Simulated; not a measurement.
# MgH2SeO5 — electric field gradients

The cell is a computed structure from the Materials Project (it need not be an observed phase).

```
Mg H Se O
1.0
     3.51953   -4.12067    0.00000
     3.51953    4.12067    0.00000
    -3.43179    0.00000    6.98528
Mg H Se O
2 4 2 10
Direct
  0.50000 0.00000 0.00000
  0.00000 0.50000 0.50000
  0.03223 0.13298 0.20412
  0.86702 0.96777 0.29588
  0.96777 0.86702 0.79588
  0.13298 0.03223 0.70412
  0.58457 0.41542 0.75000
  0.41542 0.58457 0.25000
  0.71832 0.32009 0.58325
  0.67991 0.28168 0.91675
  0.28168 0.67991 0.41675
  0.32009 0.71832 0.08325
  0.68446 0.75005 0.84912
  0.24995 0.31555 0.65088
  0.31555 0.24995 0.15088
  0.75005 0.68446 0.34912
  0.12277 0.87723 0.75000
  0.87723 0.12277 0.25000
```

Sites (sets of like atoms) are named by element and the number of their first atom in this list.

Method: Kohn–Sham DFT, r2SCAN, plane waves and PAW, scalar-relativistic, 500 eV cutoff, Γ-centred 5×5×3 k-points, Fermi–Dirac smearing 0.02 eV.

V_zz is the principal component of the electric field gradient with the largest magnitude, η = (V_xx − V_yy)/V_zz and C_Q = eQV_zz/h. Directions are in the Cartesian axes of the cell vectors above, for the atom listed; none is given where the gradient is under 0.02 or η is above 0.95.

```json
{"site": "Mg", "first atom": "1", "first shell": "6 O at 2.04–2.23 Å", "V_zz (10²¹ V/m²)": "1.35", "η": "0.49", "direction of V_zz (x, y, z)": "0.43 -0.37 0.82"}
{"site": "H", "first atom": "3", "first shell": "1 O at 1.00 Å; also 1 O at 1.77 Å", "V_zz (10²¹ V/m²)": "2.79", "η": "0.09", "direction of V_zz (x, y, z)": "0.73 -0.60 -0.33"}
{"site": "Se", "first atom": "7", "first shell": "4 O at 1.66–1.68 Å", "V_zz (10²¹ V/m²)": "-1.96", "η": "0.85", "direction of V_zz (x, y, z)": "-0.65 0.00 0.76"}
{"site": "O9", "first atom": "9", "first shell": "1 Se at 1.66 Å, 1 Mg at 2.04 Å, angle 136°", "V_zz (10²¹ V/m²)": "18.46", "η": "0.07", "direction of V_zz (x, y, z)": "-0.44 0.56 0.70"}
{"site": "O13", "first atom": "13", "first shell": "1 Se at 1.68 Å, 1 Mg at 2.10 Å; also 1 H at 1.77 Å", "V_zz (10²¹ V/m²)": "18.06", "η": "0.21", "direction of V_zz (x, y, z)": "0.72 0.57 0.40"}
{"site": "O17", "first atom": "17", "first shell": "2 H at 1.00 Å, 2 Mg at 2.23 Å", "V_zz (10²¹ V/m²)": "-11.21", "η": "0.90", "direction of V_zz (x, y, z)": "0.40 0.00 0.92"}
```

At O9 and O13 V_zz points along the shorter of its two bonds, to Se (within 1°) in each case. At H V_zz points along its bond to O (within 1°).

At this cell the r2SCAN pressure is -6 GPa, so with r2SCAN the cell would shrink if it were relaxed. The entry's cell may itself be off. The largest force is 0.9 eV/Å, so the atoms aren't at the calculated equilibrium and relaxing them would move these values. The lattice is static: at room temperature water may turn and average the couplings of its hydrogen.

Run time: the run behind this (18 atoms in its input) took 76 s (wall time) on one thread of Arm Neoverse V1. Launch command: `dft run input.yaml --threads 1 --pin off --max-ram 2560MiB --backend cpu --events-out ev --progress --plain --runs-dir out`. The host was shared, and the program was a development build.
